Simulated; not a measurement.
# NiSe: a line through a two-coordinate scan

Aim: follow the energy of NiSe (P6_3/mmc, No. 194; 4 atoms in the cell) along one coordinate, total spin moment of the cell, held fixed, with the other held at volume per atom = 15.48 Å³.

Computed with an electronic-structure code (DFT PBE, scalar-relativistic, plane waves, PAW, unless a step's input says otherwise).

21 further runs of the same task are left out: 1 for a known fault of the program, 1 that didn't finish, 19 set aside as unsound or not needed.

### 1 The starting structure

It takes space group P6_3/mmc (No. 194, hexagonal). Conventional cell: a = 3.702 Å, b = 3.702 Å, c = 5.216 Å, α = 90.00°, β = 90.00°, γ = 120.00°. Ni (site symmetry -3m) has 6 Se at 2.50 Å and 2 Ni at 2.61 Å as nearest neighbours. Se (site symmetry -6m2) has 6 Ni at 2.50 Å as nearest neighbours.

Coordinates:

```cif
data_structure
_symmetry_space_group_name_H-M 'P6_3/mmc'
_symmetry_Int_Tables_number 194
_cell_length_a 3.7025
_cell_length_b 3.7025
_cell_length_c 5.2165
_cell_angle_alpha 90.000
_cell_angle_beta 90.000
_cell_angle_gamma 120.000
_cell_volume 61.93
loop_
_atom_site_label
_atom_site_type_symbol
_atom_site_symmetry_multiplicity
_atom_site_Wyckoff_symbol
_atom_site_fract_x
_atom_site_fract_y
_atom_site_fract_z
_atom_site_occupancy
Ni1 Ni 2 a 0.00000 0.00000 0.00000 1
Se1 Se 2 c 0.33333 0.66667 0.25000 1
```

This cell was relaxed beforehand with the same method: volume 15.48 Å³/atom, gap on the mesh none (metal).

### 2 Plan of the line

The energy is mapped over volume and a fixed ferromagnetic moment.

The axes are (1) volume per atom: 7 values from 13.62 to 17.34 Å³; (2) total spin moment of the cell, held fixed: 9 values from 0.00 to 2.00 μB.

Nothing else is relaxed (shape and fractional coordinates fixed). Points are written as (first, second).

### 3 Grid point (15.48 Å³, 0.00 μB)

input.yaml reads:

```yaml
crystal:
  lattice:
    - [3.7024618145, 0.0, 0.0]
    - [-1.8512309073, 3.2064259879, 0.0]
    - [0.0, 0.0, 5.2164733046]
  atoms:
    - { symbol: Ni, position: [0.0, 0.0, 0.0] }
    - { symbol: Ni, position: [0.0, 0.0, 0.5] }
    - { symbol: Se, position: [0.3333333333, 0.6666666667, 0.25] }
    - { symbol: Se, position: [0.6666666667, 0.3333333333, 0.75] }
basis:
  ecutwfc: 520.0
kpoints:
  mp_grid: { grid: [15, 15, 8] }
hamiltonian:
  xc: pbe
scf:
  occupations: { method: gaussian, width: 0.15 }
  lower_state_search: "off"
output:
  forces: true
  stress: true
  eigenvalues: true
```

Launch:

```bash
$ dft run input.yaml --threads 4 --pin off --max-ram 8192MiB --backend cpu --events-out ev --progress --plain --runs-dir out
```

Output, cut to the lines that bear on the results:

```text
Warning: RAYON_NUM_THREADS=4 ignored (pool sized by the plan → 4); use --threads N
[...]
Pseudopotentials: kind: paw
Pseudopotential: Ni, paw, valence charge 18, recommended cutoff 420 eV (normal), Ni.paw
Pseudopotential: Se, paw, valence charge 16, recommended cutoff 420 eV (normal), Se.paw
Functional definition: PBE
[...]
Crystal: 4 atoms, lattice volume = 61.928 Å³
Basis set: ecut = 520 eV, 1651 PW (Γ), exchange–correlation on 60×60×80 points (8 copies of the dense FFT grid, shifted against one another)
Bands: 41, of which v1, the nominal top of the filled ones, is band 34 counted from 1 (33 counted from 0)
Symmetry: 24 space group operations
Space group: P63/mmc (ITA 194), of the structure as read, at distance tolerance 4.0e-5 Å
k-points: 135 of 1800
[...]
SCF iter   1: F=—  HF=-22618.548794 eV  |F-HF|=—  |Δ(HF+E_count)|=         —  Δρ=2.87e-3  dr2=3.77e-3  ethr=1.77e-3  ⟨swp⟩=5.4  Hψ=19475  notcnv=0  defer=4
[...]
SCF iter   6: F=-22618.548301 eV  HF=-22618.548301 eV  |F-HF|=1.32e-9  |Δ(HF+E_count)|=   6.13e-7  Δρ=7.38e-6  dr2=1.25e-8  ethr=1.47e-10  ⟨swp⟩=8.0  Hψ=29609  notcnv=0
[...]
SCF converged after 6 iterations
Free energy (F): -22618.548301 eV
[...]
E sigma→0 (E₀):  -22618.532233 eV
Entropy (-TS):   -0.032136 eV (-8.034 meV/atom)
Fermi energy:    14.118274 eV
[...]
--- Forces (eV/Å), atoms counted from 1 ---
  atom   1  Ni    -0.00000000     0.00000000     0.00000000
  atom   2  Ni     0.00000000     0.00000000     0.00000000
  atom   3  Se    -0.00000000     0.00000000     0.00000000
  atom   4  Se     0.00000000    -0.00000000     0.00000000
[...]
--- Stress (GPa, compression-positive) ---
        0.038826       0.000000       0.000000
       -0.000000       0.038826       0.000000
        0.000000       0.000000       0.029235
  P = ⅓ Tr σ = 0.0356 GPa (0.356 kbar)
--- Band table (eV; the first three rows and the last of 135) ---
[...]
```

It took 5.5 s on 4 threads of Arm Neoverse V1, shared host; peak memory 0.63 GiB.

### 4 Grid point (15.48 Å³, 0.25 μB)

Edit input.yaml of step 3 so:

```diff
@@ -6,4 +6,4 @@
   atoms:
-    - { symbol: Ni, position: [0.0, 0.0, 0.0] }
-    - { symbol: Ni, position: [0.0, 0.0, 0.5] }
+    - { symbol: Ni, position: [0.0, 0.0, 0.0], spin: 0.125 }
+    - { symbol: Ni, position: [0.0, 0.0, 0.5], spin: 0.125 }
     - { symbol: Se, position: [0.3333333333, 0.6666666667, 0.25] }
@@ -23 +23,6 @@
   eigenvalues: true
+  populations: true
+magnetization:
+  spin_polarized: true
+  initial_magnetization: 0.25
+  spin_locking: { lock_magnetization: hard }
```

Launch:

```bash
$ dft run input.yaml --threads 4 --pin off --max-ram 8192MiB --backend cpu --events-out ev --progress --plain --runs-dir out
```

Output, cut to the lines that bear on the results:

```text
[...]
SCF converged after 13 iterations
Stability checked in part: among states of this total moment the steps that led to this state did not find it unstable. No probe was made; neither looks for a lower state of another moment (fixed_total_moment; see scf.lower_state_search)
an eigenvalue changed by more than its tolerance at an iteration that met the thresholds in force, so the SCF went on 1 time: the last check found none over its tolerance
Magnetization: 0.2500 μB (34.1250 up, 33.8750 down)
Absolute magnetization: 0.2501 μB (∫|ρ↑−ρ↓|, with the PAW one-centre terms)
Spin contamination: 0.0005 ħ² per cell (⟨S²⟩ above its minimum at these occupations)
Per-site moments (μB) at R_I (Å): [(0.09214788885462621, 1.032909590735229), (0.09214788885462619, 1.032909590735229), (0.02117769331348449, 1.032909590735229), (0.021177693313484486, 1.032909590735229)]
Free energy (F): -22618.542856 eV
[...]
E sigma→0 (E₀):  -22618.527366 eV
Entropy (-TS):   -0.030980 eV (-7.745 meV/atom)
Fermi energy:    14.116310 (↑ 14.160594, ↓ 14.072027) eV
[...]
--- Forces (eV/Å), atoms counted from 1 ---
  atom   1  Ni     0.00000000    -0.00000000     0.00000000
  atom   2  Ni     0.00000000    -0.00000000     0.00000000
  atom   3  Se    -0.00000000     0.00000000     0.00000000
  atom   4  Se     0.00000000    -0.00000000     0.00000000
[...]
--- Stress (GPa, compression-positive) ---
        0.089509      -0.000000       0.000000
       -0.000000       0.089509       0.000000
        0.000000       0.000000       0.065129
  P = ⅓ Tr σ = 0.0814 GPa (0.814 kbar)
--- Band table (eV; the first three rows and the last of 270) ---
[...]
--- Löwdin populations: 4 sites ---
  site symbol       q [e]    m [muB]
     0     Ni     17.4818     0.0861
     1     Ni     17.4818     0.0861
     2     Se     16.3098     0.0380
     3     Se     16.3098     0.0380
  spilling = 0.006130 (of n_electrons = 68.000000)
```

Wall time 25 s (4 threads of Arm Neoverse V1, shared host); peak memory 0.87 GiB.

### 5 Point (15.48 Å³, 0.50 μB)

Edit input.yaml of step 4 so:

```diff
@@ -6,4 +6,4 @@
   atoms:
-    - { symbol: Ni, position: [0.0, 0.0, 0.0], spin: 0.125 }
-    - { symbol: Ni, position: [0.0, 0.0, 0.5], spin: 0.125 }
+    - { symbol: Ni, position: [0.0, 0.0, 0.0], spin: 0.25 }
+    - { symbol: Ni, position: [0.0, 0.0, 0.5], spin: 0.25 }
     - { symbol: Se, position: [0.3333333333, 0.6666666667, 0.25] }
@@ -26,3 +26,3 @@
   spin_polarized: true
-  initial_magnetization: 0.25
+  initial_magnetization: 0.5
   spin_locking: { lock_magnetization: hard }
```

Launch:

```bash
$ dft run input.yaml --threads 4 --pin off --max-ram 8192MiB --backend cpu --events-out ev --progress --plain --runs-dir out
```

Output, cut to the lines that bear on the results:

```text
Warning: output.stress: scf.convergence.dr2_threshold = 1e-7 eV (the SCF's general default) is looser than the 4e-10 eV advised for a printed stress (1e-10 eV for each atom of the cell: 4). What an SCF threshold leaves in a stress goes as its square root, and in the free energy as the [...]
Warning: RAYON_NUM_THREADS=4 ignored (pool sized by the plan → 4); use --threads N
[...]
[... 4 set-up lines as earlier in the session ...]
[...]
Crystal: 4 atoms, lattice volume = 61.928 Å³
Basis set: ecut = 520 eV, 1651 PW (Γ), exchange–correlation on 60×60×80 points (8 copies of the dense FFT grid, shifted against one another)
Bands: 42, of which v1, the nominal top of the filled ones, is band 34 counted from 1 (33 counted from 0)
[... 2 set-up lines as earlier in the session ...]
[...]
Per-site moments (μB) at R_I (Å): [(0.1839193291192989, 1.032909590735229), (0.183919329119299, 1.032909590735229), (0.04279065245909422, 1.032909590735229), (0.04279065245909397, 1.032909590735229)]
Free energy (F): -22618.525611 eV
[...]
E sigma→0 (E₀):  -22618.510555 eV
Entropy (-TS):   -0.030111 eV (-7.528 meV/atom)
Fermi energy:    14.114451 (↑ 14.209141, ↓ 14.019762) eV
[...]
--- Forces (eV/Å), atoms counted from 1 ---
  atom   1  Ni    -0.00000000    -0.00000000     0.00000000
  atom   2  Ni     0.00000000    -0.00000000     0.00000000
  atom   3  Se    -0.00000000     0.00000000     0.00000000
  atom   4  Se     0.00000000    -0.00000000     0.00000000
[...]
--- Stress (GPa, compression-positive) ---
        0.248343      -0.000000       0.000000
       -0.000000       0.248343       0.000000
        0.000000       0.000000       0.166712
  P = ⅓ Tr σ = 0.2211 GPa (2.211 kbar)
--- Band table (eV; the first three rows and the last of 270) ---
[...]
--- Löwdin populations: 4 sites ---
  site symbol       q [e]    m [muB]
     0     Ni     17.4792     0.1718
     1     Ni     17.4792     0.1718
     2     Se     16.3126     0.0766
     3     Se     16.3126     0.0766
  spilling = 0.006123 (of n_electrons = 68.000000)
```

Run time: 20 s. Hardware: 4 threads of Arm Neoverse V1, shared host; peak memory 0.88 GiB.

### 6 The run at (15.48 Å³, 0.75 μB)

Edit input.yaml of step 5 so:

```diff
@@ -6,4 +6,4 @@
   atoms:
-    - { symbol: Ni, position: [0.0, 0.0, 0.0], spin: 0.25 }
-    - { symbol: Ni, position: [0.0, 0.0, 0.5], spin: 0.25 }
+    - { symbol: Ni, position: [0.0, 0.0, 0.0], spin: 0.375 }
+    - { symbol: Ni, position: [0.0, 0.0, 0.5], spin: 0.375 }
     - { symbol: Se, position: [0.3333333333, 0.6666666667, 0.25] }
@@ -26,3 +26,3 @@
   spin_polarized: true
-  initial_magnetization: 0.5
+  initial_magnetization: 0.75
   spin_locking: { lock_magnetization: hard }
```

Launch:

```bash
$ dft run input.yaml --threads 4 --pin off --max-ram 8192MiB --backend cpu --events-out ev --progress --plain --runs-dir out
```

Output, cut to the lines that bear on the results:

```text
[...]
SCF converged after 13 iterations
Stability checked in part: among states of this total moment the steps that led to this state did not find it unstable. No probe was made; neither looks for a lower state of another moment (fixed_total_moment; see scf.lower_state_search)
an eigenvalue changed by more than its tolerance at an iteration that met the thresholds in force, so the SCF went on 1 time: the last check found none over its tolerance
Magnetization: 0.7500 μB (34.3750 up, 33.6250 down)
Absolute magnetization: 0.7504 μB (∫|ρ↑−ρ↓|, with the PAW one-centre terms)
Spin contamination: 0.0029 ħ² per cell (⟨S²⟩ above its minimum at these occupations)
Per-site moments (μB) at R_I (Å): [(0.27494142079545786, 1.032909590735229), (0.2749414207954579, 1.032909590735229), (0.06506587191606623, 1.032909590735229), (0.06506587191606618, 1.032909590735229)]
Free energy (F): -22618.495455 eV
[...]
E sigma→0 (E₀):  -22618.478911 eV
Entropy (-TS):   -0.033088 eV (-8.272 meV/atom)
Fermi energy:    14.116888 (↑ 14.262493, ↓ 13.971284) eV
[...]
--- Forces (eV/Å), atoms counted from 1 ---
  atom   1  Ni    -0.00000000     0.00000000    -0.00000000
  atom   2  Ni    -0.00000000    -0.00000000     0.00000000
  atom   3  Se    -0.00000000     0.00000000     0.00000000
  atom   4  Se    -0.00000000    -0.00000000     0.00000000
[...]
--- Stress (GPa, compression-positive) ---
        0.504911       0.000000       0.000000
        0.000000       0.504911       0.000000
        0.000000       0.000000       0.326625
  P = ⅓ Tr σ = 0.4455 GPa (4.455 kbar)
--- Band table (eV; the first three rows and the last of 270) ---
[...]
--- Löwdin populations: 4 sites ---
  site symbol       q [e]    m [muB]
     0     Ni     17.4746     0.2564
     1     Ni     17.4746     0.2564
     2     Se     16.3174     0.1162
     3     Se     16.3174     0.1162
  spilling = 0.006120 (of n_electrons = 68.000000)
```

Wall time 24 s (4 threads of Arm Neoverse V1, shared host); peak memory 0.89 GiB.

### 7 Grid point (15.48 Å³, 1.00 μB)

Edit input.yaml of step 6 so:

```diff
@@ -6,4 +6,4 @@
   atoms:
-    - { symbol: Ni, position: [0.0, 0.0, 0.0], spin: 0.375 }
-    - { symbol: Ni, position: [0.0, 0.0, 0.5], spin: 0.375 }
+    - { symbol: Ni, position: [0.0, 0.0, 0.0], spin: 0.5 }
+    - { symbol: Ni, position: [0.0, 0.0, 0.5], spin: 0.5 }
     - { symbol: Se, position: [0.3333333333, 0.6666666667, 0.25] }
@@ -26,3 +26,3 @@
   spin_polarized: true
-  initial_magnetization: 0.75
+  initial_magnetization: 1.0
   spin_locking: { lock_magnetization: hard }
```

Launch:

```bash
$ dft run input.yaml --threads 4 --pin off --max-ram 8192MiB --backend cpu --events-out ev --progress --plain --runs-dir out
```

Output, cut to the lines that bear on the results:

```text
Warning: output.stress: scf.convergence.dr2_threshold = 1e-7 eV (the SCF's general default) is looser than the 4e-10 eV advised for a printed stress (1e-10 eV for each atom of the cell: 4). What an SCF threshold leaves in a stress goes as its square root, and in the free energy as the [...]
Warning: RAYON_NUM_THREADS=4 ignored (pool sized by the plan → 4); use --threads N
[...]
[... 4 set-up lines as earlier in the session ...]
[...]
Crystal: 4 atoms, lattice volume = 61.928 Å³
Basis set: ecut = 520 eV, 1651 PW (Γ), exchange–correlation on 60×60×80 points (8 copies of the dense FFT grid, shifted against one another)
Bands: 42, of which v1, the nominal top of the filled ones, is band 34 counted from 1 (33 counted from 0)
[... 2 set-up lines as earlier in the session ...]
[...]
Per-site moments (μB) at R_I (Å): [(0.3655295734959014, 1.032909590735229), (0.36552957349590137, 1.032909590735229), (0.08769757380906805, 1.032909590735229), (0.08769757380906817, 1.032909590735229)]
Free energy (F): -22618.453513 eV
[...]
E sigma→0 (E₀):  -22618.434960 eV
Entropy (-TS):   -0.037107 eV (-9.277 meV/atom)
Fermi energy:    14.119891 (↑ 14.308559, ↓ 13.931222) eV
[...]
--- Forces (eV/Å), atoms counted from 1 ---
  atom   1  Ni     0.00000000     0.00000000    -0.00000000
  atom   2  Ni    -0.00000000     0.00000000     0.00000000
  atom   3  Se    -0.00000000     0.00000000     0.00000000
  atom   4  Se     0.00000000    -0.00000000     0.00000000
[...]
--- Stress (GPa, compression-positive) ---
        0.829941       0.000000       0.000000
       -0.000000       0.829941       0.000000
        0.000000       0.000000       0.544869
  P = ⅓ Tr σ = 0.7349 GPa (7.349 kbar)
--- Band table (eV; the first three rows and the last of 270) ---
[...]
--- Löwdin populations: 4 sites ---
  site symbol       q [e]    m [muB]
     0     Ni     17.4683     0.3404
     1     Ni     17.4683     0.3404
     2     Se     16.3236     0.1564
     3     Se     16.3236     0.1564
  spilling = 0.006119 (of n_electrons = 68.000000)
```

Run time: 20 s. Hardware: 4 threads of Arm Neoverse V1, shared host; peak memory 0.88 GiB.

(Part 1 of 2 ends here.)
